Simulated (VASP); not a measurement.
Set up this calculation in VASP 6.6.1, as the native input.

```
Task                    : density of states
Functional              : PBE
Potentials or basis     : VASP PAW PBE potentials, release 64 (Cu, O)
Cutoff                  : 520 eV
k mesh                  : 10 × 10 × 5
Occupations             : gaussian, width 0.02 eV
Spin                    : no spin polarisation
k mesh for the DOS      : 15 × 15 × 8
Occupations for the DOS : tetrahedron
Further INCAR settings  : ALGO = Normal; EDIFF = 1e-07; NBANDS = 25
```

Crystal: CuO (Tenorite).

```
Cu O
1.0
     2.34465   -1.71340    0.00000
     2.34465    1.71340    0.00000
    -0.86055    0.00000    5.05944
Cu O
2 2
Direct
  0.49680 0.00320 0.50000
  0.00320 0.49680 0.00000
  0.40560 0.57140 0.75370
  0.57140 0.40560 0.25370
```

The input as run:

POSCAR

```
CuO
1.0
    2.3446500000     -1.7134000000      0.0000000000
    2.3446500000      1.7134000000      0.0000000000
   -0.8605543552      0.0000000000      5.0594363927
Cu O
2 2
Direct
    0.4968000000      0.0032000000      0.5000000000
    0.0032000000      0.4968000000      0.0000000000
    0.4056000000      0.5714000000      0.7537000000
    0.5714000000      0.4056000000      0.2537000000
```

INCAR.step1

```
SYSTEM = CuO
ALGO     = Normal         ! electronic algorithm
EDIFF    = 1E-7           ! SCF threshold, eV
ENCUT    = 520            ! plane-wave cutoff, eV
GGA      = PE             ! functional
ISIF     = 2              ! what is computed and relaxed
ISMEAR   = 0              ! smearing method
LASPH    = .True.         ! aspherical terms in the spheres
LCHARG   = .True.         ! write CHGCAR
LMAXMIX  = 4              ! l up to which the mixer works
LREAL    = .False.        ! projectors in reciprocal space
LWAVE    = .False.        ! write WAVECAR
NBANDS   = 25             ! bands
NELM     = 80             ! most SCF steps
PREC     = Accurate       ! precision mode
SIGMA    = 0.02           ! smearing width, eV
```

KPOINTS.step1

```
k-points
0
Gamma
  10 10 5
  0 0 0
```

INCAR.step2

```
SYSTEM = CuO
ALGO     = Normal         ! electronic algorithm
EDIFF    = 1E-7           ! SCF threshold, eV
ENCUT    = 520            ! plane-wave cutoff, eV
GGA      = PE             ! functional
ICHARG   = 11             ! starting density
ISIF     = 2              ! what is computed and relaxed
ISMEAR   = -5             ! smearing method
LASPH    = .True.         ! aspherical terms in the spheres
LCHARG   = .False.        ! write CHGCAR
LMAXMIX  = 4              ! l up to which the mixer works
LORBIT   = 10             ! projections on sites
LREAL    = .False.        ! projectors in reciprocal space
LWAVE    = .False.        ! write WAVECAR
NBANDS   = 25             ! bands
NEDOS    = 2001           ! points of the DOS
NELM     = 80             ! most SCF steps
PREC     = Accurate       ! precision mode
SIGMA    = 0.02           ! smearing width, eV
```

KPOINTS.step2

```
k-points
0
Gamma
  15 15 8
  0 0 0
```

Potentials or basis: VASP PAW PBE potentials, release 64 (Cu, O).

Command:

```bash
$ cat potpaw_PBE.64/Cu/POTCAR potpaw_PBE.64/O/POTCAR > POTCAR
$ cp INCAR.step1 INCAR
$ cp KPOINTS.step1 KPOINTS
$ mpirun -np 1 vasp_std > vasp.out
$ cp INCAR.step2 INCAR
$ cp KPOINTS.step2 KPOINTS
$ mpirun -np 1 vasp_std > vasp.out
```

It gave:

* Valence electrons inside the program's atomic spheres: Cu 9.91; O 4.96

Caveat: the run has no spin polarisation; semilocal functionals often make such compounds metallic where correlation or magnetic order opens a gap, which also shifts bond lengths.

Wall time 2.4 min on 1 thread of Intel(R) Xeon(R) 6975P-C (Granite Rapids), with other jobs on the host, peak memory 0.48 GiB.
